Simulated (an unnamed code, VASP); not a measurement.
CoO: VASP beside the unnamed code

INCAR

```
PREC = Accurate
ENCUT = 520
EDIFF = 1E-7
ISMEAR = -1
SIGMA = 0.05
LREAL = False
LASPH = True
NELM = 150
ALGO = Normal
ISIF = 2
LWAVE = False
LCHARG = False
ISPIN = 2
MAGMOM = 2 2 0 0
LORBIT = 11
LMAXMIX = 4
GGA = PE
NBANDS = 27
```

KPOINTS

```
Automatic mesh
0
Gamma
  10 10 5
```

The input POSCAR:

```
CoO
1.0
    3.1761843872      0.0000000000      0.0000000000
   -1.5880921936      2.7506563664      0.0000000000
    0.0000000000      0.0000000000      5.1936166411
Co O
2 2
Direct
    0.3333333333      0.6666666667      0.5033624100
    0.0000000000      0.0000000000      0.0034741400
    0.3333333333      0.6666666667      0.8715556000
    0.0000000000      0.0000000000      0.3716088500
```

input.yaml

```yaml
crystal:
  lattice:
    - [3.1761843872, 0.0, 0.0]
    - [-1.5880921936, 2.7506563664, 0.0]
    - [0.0, 0.0, 5.1936166411]
  atoms:
    - { symbol: Co, position: [0.3333333333, 0.6666666667, 0.50336241], spin: 2.0 }
    - { symbol: Co, position: [0.0, 0.0, 0.00347414], spin: 2.0 }
    - { symbol: O, position: [0.3333333333, 0.6666666667, 0.8715556] }
    - { symbol: O, position: [0.0, 0.0, 0.37160885] }
hamiltonian:
  xc: pbe
  pseudopotentials: { kind: paw }
magnetization:
  spin_polarized: true
kpoints:
  mp_grid: { grid: [10, 10, 5] }
scf:
  occupations: { method: fermi_dirac, width: 0.05 }
output:
  forces: true
  stress: true
  eigenvalues: true
```

Change from the starting cell: volume scaled by 0.98.

Alike in both runs: task single point; functional PBE; k mesh 10 × 10 × 5; occupations fermi-dirac, width 0.05 eV; collinear spin, ferromagnetic start.

```csv
,VASP,unnamed code
version,VASP 6.6.1,unnamed code
potentials or method,"VASP PAW PBE potentials, release 64 (Co, O)",unnamed-code PAW
plane-wave cutoff (eV),520,420
valence electrons in the cell,30,46
```

```tsv
	VASP	unnamed code	unnamed code less VASP
gap on the k mesh at the Fermi level (eV)	none	0.08	-
pressure (GPa)	4.0	1.9	-2.03
largest component of the traceless stress (GPa)	2.86	0.91	-1.947
rms of the force components (eV/Å)	0.185	0.100	-0.0853
net moment per atom (μB)	1.44	0.00	-1.440
size of the moment on the site where the two differ most (μB)	2.46	2.10	-0.357
```

The net moments differ so much that the two runs ended in different magnetic states, which moves the other rows too. Site moments also hang on the region over which each program counts them. Atom by atom the forces differ by 0.285 eV/Å (rms over components). A gap of «none» marks a metal or a gap that the smearing closes. The two sets of potentials don't hold the same shells in valence.

Caveats: semilocal functionals often make such compounds metallic where correlation or magnetic order opens a gap, which also shifts bond lengths (VASP); the pressure holds a Pulay correction of +0.7 GPa for the finite cutoff (unnamed code); the starting moments weren't kept (unnamed code).

Time and hardware:

|  | VASP | unnamed code |
| --- | --- | --- |
| wall time | not given | 22 s |
| run on | 1 core | 2 threads |
| processor | Intel Xeon Platinum 8488C (Sapphire Rapids) | Arm Neoverse V1 |
| launch command | `mpirun -np 1 vasp_std > vasp.out` | `dft run input.yaml --threads 2 --pin off --max-ram 5120MiB --backend cpu --events-out ev --progress --plain --runs-dir out` |

Each run was timed once on a host shared with other jobs, which can slow it. A run may also have computed things that aren't shown. The unnamed code was a development build.
